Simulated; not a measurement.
Structure relaxation of CuPt

All numbers below come from an electronic-structure code, DFT PBE, scalar-relativistic, plane waves, PAW. Cutoff 420 eV, Γ-centred k mesh, Gaussian smearing, no spin polarisation in the final step.

The start is a database structure of CuPt, space group R-3m (No. 166).

```yaml
crystal:
  lattice:
    - [1.36230, 0.78652, 4.24445]
    - [-1.36230, 0.78652, 4.24445]
    - [0.00000, -1.57305, 4.24445]
  atoms:
    - { symbol: Cu, position: [0.00000, 0.00000, 0.00000] }
    - { symbol: Pt, position: [0.50000, 0.50000, 0.50000] }
```

Steps on the 9×9×9 mesh (2 atoms). 4 of 6 steps are shown, and the free energy counts from the last. Trial steps that were taken back and renewals of the plane-wave basis can be among the rows.

```tsv
step	ΔF (meV/atom)	V (Å³/atom)	P (GPa)
1	7.4	13.64	5.05
2	1.0	14.07	-1.28
3	0.3	14.00	-0.19
6	0.0	13.98	0.04
```

A final relaxation ran on a 24×24×24 mesh. The relaxed crystal, R-3m (No. 166):

```
Cu Pt
1.0
     1.36997    0.79095    4.30895
    -1.36997    0.79095    4.30895
     0.00000   -1.58190    4.30895
Cu Pt
1 1
Direct
  0.00000 0.00000 0.00000
  0.50000 0.50000 0.50000
```

For CuPt, the volume per atom is 14.01 Å³. The density is 15.33 g/cm³ and the energy over the elements is -0.16 eV/atom. The gap on the 24×24×24 mesh is 0 eV (a metal).

Energies over the elements count from the elements' standard structures at the same level, with no empirical corrections.

The final run used a 24×24×24 mesh on its 2-atom cell and 0.10 eV smearing. For metals, differences of a few meV/atom aren't resolved. Spin–orbit coupling is left out.

Symmetry constrained the relaxation, so the result can be a saddle point.

Cost: 3 runs of about 3.3 core-minutes in all, on Intel Xeon Platinum 8375C (Ice Lake) (shared hosts).